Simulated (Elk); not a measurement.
## TlBr under changes of volume

One of the cells (31.522 Å³/atom); the others are scaled copies at fixed shape and fractional positions:

```
Tl Br
1.0
     3.98000    0.00000    0.00000
     0.00000    3.98000    0.00000
     0.00000    0.00000    3.98000
Tl Br
1 1
Direct
  0.00000 0.00000 0.00000
  0.50000 0.50000 0.50000
```

| Item | Value |
| --- | --- |
| Program | Elk 11.2.3 (patched build) |
| Functional | LDA |
| Potentials or basis | APW+lo converged |
| rgkmax | 10 |
| k mesh | 7 × 7 × 7 |
| Occupations | fermi-dirac, width 0.05 eV |
| Spin | no spin polarisation |

```csv
volume (Å³/atom),energy over the lowest point (meV/atom),gap on the mesh (eV)
29.631,0.00,2.06
30.262,6.45,2.09
30.892,14.80,2.11
31.522,?,?
32.153,36.26,2.16
32.783,48.97,2.18
33.414,62.76,2.20
```

Task: What does the run at 31.522 Å³/atom give?

Result: Energy over the lowest point 24.80 meV/atom; gap on the mesh 2.14 eV.

Worked out: A Birch-Murnaghan fit of order 3 (a polynomial in V^(-2/3)) to the other rows has no minimum within the range. It gives 24.80 meV/atom at 31.522 Å³/atom, against the run's 24.80. A straight line through the other rows of the gap, of slope 1.16 eV per unit of ln V (its deformation potential), gives 2.13 eV, against the run's 2.14.

Energies are extrapolated to zero smearing.

Caveats: spin-orbit coupling is left out, which as a rule narrows the gap of such compounds by several tenths of an eV; an odd mesh through Γ misses points on the zone boundary, where band edges often lie.

Run times: 7 timed runs behind this (LDA equation of state; inputs of 2 atoms) took 35 to 42 s of wall time each (median 41 s), on 4 threads of Intel Xeon at 2.5 GHz (Skylake/Cascade Lake). Launch command: `OMP_NUM_THREADS=4 elk`. The hosts were shared, so the times are rough.
